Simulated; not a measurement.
Relax this structure to zero stress and force, keeping its symmetry:

```cif
data_structure
_symmetry_space_group_name_H-M 'P 1'
_symmetry_Int_Tables_number 1
_cell_length_a 3.8199
_cell_length_b 3.8199
_cell_length_c 11.9443
_cell_angle_alpha 90.000
_cell_angle_beta 90.000
_cell_angle_gamma 120.000
_cell_volume 150.94
loop_
_atom_site_label
_atom_site_type_symbol
_atom_site_fract_x
_atom_site_fract_y
_atom_site_fract_z
_atom_site_occupancy
Ca1 Ca 0.66667 0.33333 0.00000 1
Ca2 Ca 0.00000 0.00000 0.27198 1
Ca3 Ca 0.00000 0.00000 0.72802 1
Mg1 Mg 0.66667 0.33333 0.50000 1
```

These are results of DFT PBE+D3(BJ), scalar-relativistic, plane waves, PAW, not measurements.

Plane waves to 420 eV, a k mesh through Γ of 12×12×4 on the computed 4-atom cell and Gaussian smearing (0.10 eV); no spin polarisation.

Question: What does it relax to?

Answer: The volume goes down by 1.93 Å³/atom to 35.80 Å³/atom, and the energy falls by 6.1 meV/atom. Final structure:
```cif
data_structure
_symmetry_space_group_name_H-M 'P-6m2'
_symmetry_Int_Tables_number 187
_cell_length_a 3.7471
_cell_length_b 3.7471
_cell_length_c 11.7771
_cell_angle_alpha 90.000
_cell_angle_beta 90.000
_cell_angle_gamma 120.000
_cell_volume 143.20
loop_
_atom_site_label
_atom_site_type_symbol
_atom_site_symmetry_multiplicity
_atom_site_Wyckoff_symbol
_atom_site_fract_x
_atom_site_fract_y
_atom_site_fract_z
_atom_site_occupancy
Ca1 Ca 1 e 0.66667 0.33333 0.00000 1
Ca2 Ca 2 g 0.00000 0.00000 0.27132 1
Mg1 Mg 1 f 0.66667 0.33333 0.50000 1
```

The PBE+D3(BJ) cell relaxation behind this (4 atoms in its input) needed 48 s of wall time on one thread (processor not recorded). The program was a development build.
